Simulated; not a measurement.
Crystal: KBr.

```
Br K
1.0
     0.00000    3.30000    3.30000
     3.30000    0.00000    3.30000
     3.30000    3.30000    0.00000
Br K
1 1
Direct
  0.50000 0.50000 0.50000
  0.00000 0.00000 0.00000
```

| Item | Value |
| --- | --- |
| Program | unnamed code |
| Task | relaxation of cell and atoms |
| Functional | RPBE |
| Potentials or basis | all-electron LAPW, scalar-relativistic |
| Basis error allowed | 0.001 eV/atom |
| k mesh | 7 × 7 × 7 |
| Occupations | fermi-dirac, width 0.05 eV |
| Spin | no spin polarisation |

At the start: volume 35.94 Å³/atom.

Problem. Where does the relaxation end?

Solution. Over 5 steps the energy falls by 32.2 meV/atom and the volume is 41.41 Å³/atom (+15.2 %); space group Fm-3m (No. 225, to 0.05 Å).

Step by step:
| step | energy change (eV) | largest force (eV/Å) | volume (Å³) |
| --- | --- | --- | --- |
| 1 | 0.0000 | 0.0000 | 71.87 |
| 2 | -0.0455 | 0.0000 | 76.62 |
| 3 | -0.0635 | 0.0000 | 81.59 |
| 4 | -0.0643 | 0.0000 | 82.82 |
| 5 | -0.0643 | 0.0000 | 82.82 |

Final structure:
```cif
data_structure
_symmetry_space_group_name_H-M 'P 1'
_symmetry_Int_Tables_number 1
_cell_length_a 4.8927
_cell_length_b 4.8927
_cell_length_c 4.8927
_cell_angle_alpha 60.000
_cell_angle_beta 60.000
_cell_angle_gamma 60.000
_cell_volume 82.82
loop_
_atom_site_label
_atom_site_type_symbol
_atom_site_fract_x
_atom_site_fract_y
_atom_site_fract_z
_atom_site_occupancy
Br1 Br 0.50000 0.50000 0.50000 1
K1 K 0.00000 0.00000 0.00000 1
```

Caveat: the volume moved by over 15 %; the volume moved by +15 % from the deposited cell, more than functionals usually miss.

The RPBE cell relaxation behind this (2 atoms in its input) took 11 s of wall time on one thread of Intel Xeon Platinum 8175M (Skylake/Cascade Lake), with a peak memory of 0.31 GiB. Command: `dft run input.yaml --threads 1 --pin off --max-ram 3072MiB --backend cpu --events-out ev --progress --plain --runs-dir out`. The host was shared, so the time is rough. The program was a development build.
